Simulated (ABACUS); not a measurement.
**HfPt under changes of volume**

One of the cells (16.849 Å³/atom); the others are scaled copies at fixed shape and fractional positions:

```
Pt Hf
1.0
     3.23000    0.00000    0.00000
     0.00000    3.23000    0.00000
     0.00000    0.00000    3.23000
Pt Hf
1 1
Direct
  0.50000 0.50000 0.50000
  0.00000 0.00000 0.00000
```

- Program: ABACUS 3.10.1
- Functional: PBE
- Potentials or basis: PseudoDojo NC SR 0.4.1 PBE standard
- Cutoff: 1143 eV
- Density cutoff: 4572 eV
- Basis: plane waves
- k mesh: 8 × 8 × 8
- Occupations: fermi-dirac, width 0.05 eV
- Spin: no spin polarisation

```csv
volume (Å³/atom),energy over the lowest point (meV/atom),pressure (GPa)
15.838,276.87,39.6
16.175,201.01,32.8
16.512,?,?
16.849,88.12,21.1
17.186,48.84,16.1
17.523,19.76,11.4
17.860,0.00,7.2
```

Question: What does the run at 16.512 Å³/atom give?

Answer: Energy over the lowest point 138.50 meV/atom; pressure 26.7 GPa.

Worked out: A Birch-Murnaghan fit of order 3 (a polynomial in V^(-2/3)) to the other rows has no minimum within the range. It gives 138.48 meV/atom at 16.512 Å³/atom, against the run's 138.50, and -dE/dV = 26.8 GPa, against 26.7.

Energies are extrapolated to zero smearing.

Timing: 7 timed runs behind this (PBE equation of state; inputs of 2 atoms) took 10 to 18 s of wall time each (median 13 s), on 4 MPI ranks of Intel Xeon Platinum 8259CL (Skylake/Cascade Lake). Launch command: `OMP_NUM_THREADS=1 mpirun -np 4 abacus > log`. The hosts were shared with other jobs.
